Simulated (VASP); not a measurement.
NaCN:

```
CELL_PARAMETERS angstrom
3.65427 0.00000 0.00000
0.00000 5.56937 0.00000
0.00000 0.00000 4.89182
ATOMIC_POSITIONS crystal
Na 0.50000 0.50000 0.72742
Na 0.00000 0.00000 0.27258
N 0.00000 0.50000 0.37540
N 0.50000 0.00000 0.62460
C 0.50000 0.00000 0.86575
C 0.00000 0.50000 0.13425
```

The cell comes from a database or a generator and needn't be the stable form of this composition.

| Property | Result |
| --- | --- |
| Program | VASP 6.6.1 |
| Task | single point |
| Functional | PBE |
| Potentials or basis | VASP PAW PBE potentials, release 64 (Na_pv, N, C) |
| Cutoff | 520 eV |
| k mesh | 7 × 5 × 6 |
| Occupations | fermi-dirac, width 0.05 eV |
| Spin | no spin polarisation |

On this cell: pressure 0.0 GPa; largest force 0.032 eV/Å; band gap on the k mesh 5.12 eV, indirect (least direct gap 5.24 eV).

The same run follows on a disturbed copy (atoms moved at random, drawn with an rms of 0.05 Å):

```
Na N C
1.0
     3.65427    0.00000    0.00000
     0.00000    5.56937    0.00000
     0.00000    0.00000    4.89182
Na N C
2 2 2
Direct
  0.50395 0.49599 0.73050
  0.00229 0.99623 0.27187
  0.99914 0.50380 0.37239
  0.50010 0.00235 0.61659
  0.50219 0.99595 0.87075
  0.99353 0.50754 0.13111
```

Problem. What changes?

Solution. The energy moves by +32.7 meV/atom; pressure -3.5 GPa; largest force 5.554 eV/Å; band gap on the k mesh 4.77 eV, indirect (least direct gap 4.89 eV).

Forces on the atoms (eV/Å):
```
Na  -0.030  0.025 -0.088
Na  -0.009  0.031  0.039
N    0.017 -0.008 -0.131
N    0.041 -0.160  5.552
C   -0.039  0.207 -5.522
C    0.021 -0.094  0.150
```

Stress tensor (GPa, compression positive):
```
  0.31   0.00  -0.06
  0.00   0.05   0.28
 -0.06   0.28 -10.95
```

Caveats: the standard files for N, O and F lose accuracy on very short bonds; an odd mesh through Γ misses points on the zone boundary, where band edges often lie.

Timing: of two timed runs behind this (PBE single point; inputs of 6 atoms), the shorter took 1.7 min of wall time and the longer 3.4 min, on one MPI rank of Intel Xeon Platinum 8559C (Emerald Rapids). Launch command: `mpirun -np 1 vasp_std > vasp.out`. The hosts were shared with other jobs, which can slow a run.
